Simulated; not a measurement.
## Al2O3: competing structures

These are results of DFT PBE, scalar-relativistic, plane waves, PAW, not measurements. All cells share a 420 eV cutoff and Γ-centred k meshes spaced at most 0.3 Å⁻¹ (0.19 for metals, 2π included).

Temperature and zero-point effects are left out. Larger cells and other orderings weren't all tried, so the list isn't exhaustive. The k mesh leaves about 4 meV/atom of noise in metals. No dispersion correction is applied, so the spacing between layers, chains or molecules is poorly fixed, and with it the volume and density (Al2O3 P-3m1). No run is spin-polarised.

| # | started from | space group | atoms | V (Å³/atom) | ΔE (meV/atom) | gap on mesh (eV) | rattle test |
| --- | --- | --- | --- | --- | --- | --- | --- |
| 1 | database cell | R-3c (No. 167) | 10 | 8.8 | 0 | 5.85 | - |
| 2 | database cell | R-3 (No. 148) | 10 | 9.2 | 64 | 5.66 | - |
| 3 | database cell | Pnnm (No. 58) | 10 | 13.8 | 78 | 3.41 | - |
| 4 | database cell | R3m (No. 160) | 5 | 9.3 | 91 | 4.01 | - |
| 5 | A-type sesquioxide type, changed | P-3m1 (No. 164) | 5 | 10.9 | 182 | 4.75 | returns |
| 6 | a random cell | Cmmm (No. 65) | 5 | 10.1 | 390 | 2.82 | - |
| 7 | sites of a reported Mg3P2 cell | Pn-3m (No. 224) | 10 | 9.8 | 870 | 0.00 | - |

The lowest structure: Space group R-3c (No. 167), trigonal, a = 4.809 Å, c = 13.125 Å. Al has 3 O at 1.87 Å and 3 O at 1.99 Å; O is coordinated by 2 Al at 1.87 Å and 2 Al at 1.99 Å. Its energy against the elements is -2.978 eV/atom. The zero of energy is the lowest elemental structures computed at the same level (O₂ as a molecule); no fitted shifts are applied.

```xyz
10
Lattice="2.4043 1.3881 4.3749 -2.4043 1.3881 4.3749 0.0000 -2.7762 4.3749" Properties=species:S:1:pos:R:3 pbc="T T T"
Al    0.0000    0.0000    8.5032
Al    0.0000    0.0000   11.1840
Al    0.0000    0.0000    1.9408
Al    0.0000    0.0000    4.6216
O     0.9321   -1.3881    5.4687
O     1.6682    0.1131    7.6561
O    -1.6682   -0.1131    5.4687
O     0.7361    1.5013    5.4687
O    -0.7361   -1.5013    7.6561
O    -0.9321    1.3881    7.6561
```

The second: Space group R-3 (No. 148), trigonal, a = 4.850 Å, c = 13.571 Å. Al on Wyckoff site a (1 atom of the primitive cell) has 6 O at 1.93 Å; Al on Wyckoff site b (1 atom of the primitive cell) has 6 O at 1.94 Å; around Al on Wyckoff site c (2 atoms of the primitive cell) lie 3 O at 1.85 Å and 3 O at 2.02 Å; O is coordinated by 4 Al at 1.85–2.02 Å.

Time and hardware: 13 of the runs behind this took 1.9 s to 4.8 min of wall time each (median 26 s), on 1 to 8 threads of various AMD EPYC, Arm Neoverse and Intel Xeon processors (where recorded). Of these: PBE cell relaxation (10 runs), 1.9 s to 4.8 min each on 1 to 8 threads; PBE relaxation (2 atoms), 87 s on one thread. Launch command of the longest: `dft run input.yaml --threads 2 --pin off --max-ram 5120MiB --backend cpu --events-out ev --progress --plain --runs-dir out`. Each time covers all that its run computed. Some hosts were shared, and the program was a development build.
